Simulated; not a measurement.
ZrCu: what symmetry allows forces and stress to be

```
CELL_PARAMETERS angstrom
3.30949 -0.03253 0.03253
-0.03253 3.30949 -0.03253
0.03253 -0.03253 3.30949
ATOMIC_POSITIONS crystal
Zr 0.54438 0.45562 0.54438
Cu 0.95562 0.04438 0.95562
```

All numbers below come from DFT PBE, scalar-relativistic, plane waves, PAW.

Plane waves to 420 eV, a k mesh through Γ of 12×12×12 on the computed 2-atom cell and Gaussian smearing (0.10 eV); no spin polarisation.

This distorted cell has space group R3m, with 6 operations.

Question: Without a calculation: in which directions can each atom feel a force?

Answer: A force must be left unchanged by every operation that keeps its atom in place, so it lies in the space that those operations leave fixed. Atoms that the group maps onto each other feel forces of one size.
```csv
atom,site symmetry,operations at the site,equivalent to atom,allowed force (Cartesian)
Zr1,3m,6,1,"along (0.58, -0.58, 0.58)"
Cu2,3m,6,2,"along (0.58, -0.58, 0.58)"
```

That leaves 2 independent force components of 6, tied by 1 condition that the forces sum to zero, so 1 remains. A relaxation in this cell that keeps the symmetry moves the atoms in these directions alone.

Question: And the stress tensor?

Answer: It must be invariant under the point group, which leaves 2 independent components: xx = yy, xx = zz, yy = zz, yz = xy. Further linear relations between components hold in this frame.

Question: Do the computed values obey this?

Answer: Yes. Forces (eV/Å):
```
Zr1 -1.120  1.120 -1.120
Cu2  1.120 -1.120  1.120
```

Stress (GPa, compression positive, xx yy zz yz xz xy): 3.25 3.25 3.25 -3.66 3.66 -3.66. The program imposes the same operations on density, forces and stress, so this confirms the analysis and is no independent test of the calculation.

The PBE single point behind this (2 atoms in its input) took 12 s (wall time) on one thread (processor not recorded). The program was a development build.
